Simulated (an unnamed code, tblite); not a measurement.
## A script for MgSe (GFN2-xTB)

These are simulated results from tblite 0.8.0, not measurements. The cell began as a database structure and was relaxed with r2SCAN in plane waves (unnamed code). All runs are without spin polarisation.

The symmetry is F-43m (No. 216, cubic); conventional cell a = 5.947 Å, 26.29 Å³ an atom. Around Mg lie 4 Se at 2.58 Å; around Se lie 4 Mg at 2.58 Å.

tblite solves periodic systems at the zone centre alone, so the script builds a cluster of 2×2×2 conventional cells (64 atoms), which folds in a coarse mesh of k points.

Input script:

```python
import json
from ase import Atoms
from ase.build import make_supercell
from ase.units import Bohr, GPa, Hartree
from tblite.interface import Calculator

atoms = Atoms(['Mg', 'Se'],
              cell=[[0.0, 2.97354065, 2.97354065], [2.97354065, 0.0, 2.97354065], [2.97354065, 2.97354065, 0.0]],
              scaled_positions=[[0.0, 0.0, 0.0], [0.25, 0.25, 0.25]],
              pbc=True)
cluster = make_supercell(atoms, [[-2, 2, 2], [-2, -2, 2], [2, -2, 2]])
calc = Calculator('GFN2-xTB', cluster.numbers, cluster.positions / Bohr, lattice=cluster.cell[:] / Bohr, periodic=cluster.pbc)
calc.set('temperature', 0.02 / Hartree)
calc.set('max-iter', 150)
res = calc.singlepoint()
levels = res.get('orbital-energies') * Hartree
nv = round(res.get('orbital-occupations').sum() / 2)
cells = len(cluster) // len(atoms)
out = {'energy_per_cell': res.get('energy') * Hartree / cells, 'homo': levels[nv - 1], 'lumo': levels[nv],
       'stress': (-res.get('virial') * Hartree / cluster.get_volume() / GPa).tolist(), 'charges': res.get('charges')[:len(atoms)].tolist(), 'electrons': 2 * nv / cells}
json.dump(out, open('results.json', 'w'))
for key, value in out.items():
    print(key, value)
```

Command: `python run.py`.

Output:

```
------------------------------------------------------------
  cycle        total energy    energy error   density error
------------------------------------------------------------
      1     -111.6463345240  -1.1188620E+02   4.8788480E-01
      2     -120.8369438073  -9.1906093E+00   1.9156771E-01
      3     -122.7462625157  -1.9093187E+00   6.0031917E-02
      4     -123.0143735991  -2.6811108E-01   3.4585974E-02
      5     -121.1434495736   1.8709240E+00   1.3976007E-01
      6     -122.9989574229  -1.8555078E+00   3.6549409E-02
      7     -123.1345174103  -1.3555999E-01   9.9996899E-03
      8     -123.1339182584   5.9915197E-04   1.0346842E-02
      9     -123.1430335641  -9.1153058E-03   4.8953782E-03
     10     -123.1445643704  -1.5308063E-03   3.0213500E-03
     11     -123.1454817967  -9.1742627E-04   1.2279313E-04
     12     -123.1454693813   1.2415424E-05   3.5835179E-04
     13     -123.1454822322  -1.2850957E-05   8.8516888E-05
     14     -123.1454829452  -7.1302746E-07   2.8854680E-05
     15     -123.1454796193   3.3259252E-06   1.7894716E-04
     16     -123.1454809171  -1.2977818E-06   1.4086725E-04
     17     -123.1454829588  -2.0417390E-06   2.5329574E-05
     18     -123.1454830268  -6.7973090E-08   1.4234869E-06
------------------------------------------------------------

energy_per_cell -104.71747736874623
homo -12.194918981736874
lumo -9.687927895849139
stress [[0.14375104894801322, -1.2621824852202022e-05, 1.2621827845761545e-05], [-1.2621824852045486e-05, 0.1437510489480985, 1.2621826488368943e-05], [1.2621827845693238e-05, 1.2621826488330269e-05, 0.14375104894810817]]
charges [0.6328509521834741, -0.6328486664431133]
electrons 8.0
```

The cycle table is in hartree for the whole cluster, and the lines after it are in eV (the energy for one cell). The printed stress is in GPa and positive in compression, and the pressure is its mean diagonal.

GFN2-xTB gives a gap of 2.51 eV. On the same cell, plane-wave PBE (unnamed code, 8×8×8 k points and the special points) gives a gap of 2.65 eV and r2SCAN a gap of 3.33 eV; on shared hosts these took about 3.2 and 8.2 core-seconds on the 2-atom cell. Semilocal gaps usually lie below measured ones. xTB was fitted to molecules, so gaps, charges and pressures of solids can be far off, and the gap also depends on the size of the cluster.

The same script was run on cells scaled at fixed shape and fractional coordinates:

```tsv
volume (Å³/atom)	energy (meV/atom)	pressure (GPa, positive in compression)	gap (eV)
23.14	56.1	6.33	4.01
24.71	13.2	2.65	3.15
26.29	0.0	0.14	2.51
27.87	7.4	-1.53	2.01
29.45	28.2	-2.65	1.62
```

A Birch-Murnaghan fit puts the minimum at 26.42 Å³/atom, 0.5 % above the given cell, with a bulk modulus of 33 GPa at fixed shape.

xTB was fitted mostly to molecules, and a small cluster samples few k points, so gaps, pressures and kinks along a curve can be far from a solid's.

The runs are scalar-relativistic, without spin-orbit coupling.
